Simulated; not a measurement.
# ZrSi: vibrational free energy, entropy and heat capacity

Computed with an electronic-structure code, DFT PBE, scalar-relativistic, plane waves, PAW. Settings: 420 eV plane-wave cutoff, Γ-centred 14×14×12 mesh, Fermi-Dirac smearing of 0.15 eV. No spin polarisation. Phonons by linear response, acoustic sum rule imposed.

The cell, relaxed at this level:
```
Zr Si
1.0
     1.88824   -4.97862    0.00000
     1.88824    4.97862    0.00000
     0.00000    0.00000    3.77135
Zr Si
2 2
Direct
  0.85519 0.14481 0.25000
  0.14481 0.85519 0.75000
  0.57865 0.42135 0.25000
  0.42135 0.57865 0.75000
```

It was relaxed at this level from a cell as deposited in COD. In a metal, frequencies and elastic constants depend on the k mesh and the smearing, soft modes and shear constants most. Some empty bands missed the eigensolver's threshold. The q mesh is coarse, so values between its points are rough.

Force constants from linear response on a 2×2×2 q mesh, interpolated to a fine mesh.

(1) What is the zero-point energy per atom?

(2) How large are the vibrational entropy and heat capacity at 300 K?

(3) Tabulate them against temperature.

Results:

(1) 45.7 meV.

(2) S = 2.93 k_B and C_V = 2.65 k_B per atom, 88 % of the Dulong–Petit value.

(3)
| T (K) | F_vib (meV/atom) | S (k_B/atom) | C_V (k_B/atom) |
| --- | --- | --- | --- |
| 100 | 44.0 | 0.66 | 1.29 |
| 200 | 32.8 | 1.92 | 2.30 |
| 300 | 11.7 | 2.93 | 2.65 |
| 400 | -17.1 | 3.71 | 2.79 |
| 500 | -51.9 | 4.35 | 2.86 |
| 600 | -91.7 | 4.87 | 2.90 |
| 700 | -135.7 | 5.32 | 2.93 |
| 800 | -183.2 | 5.71 | 2.95 |
| 900 | -234.0 | 6.06 | 2.96 |
| 1000 | -287.6 | 6.37 | 2.96 |

The PBE phonon run behind this needed 25 min on one thread of AMD EPYC 9R45 (Zen 5), with a peak memory of 2.1 GiB. The command was `dft run input.yaml --threads 1 --pin off --max-ram 2560MiB --backend cpu --events-out ev --progress --plain --runs-dir out`. The host was shared, so the time is rough. The program was a development build.
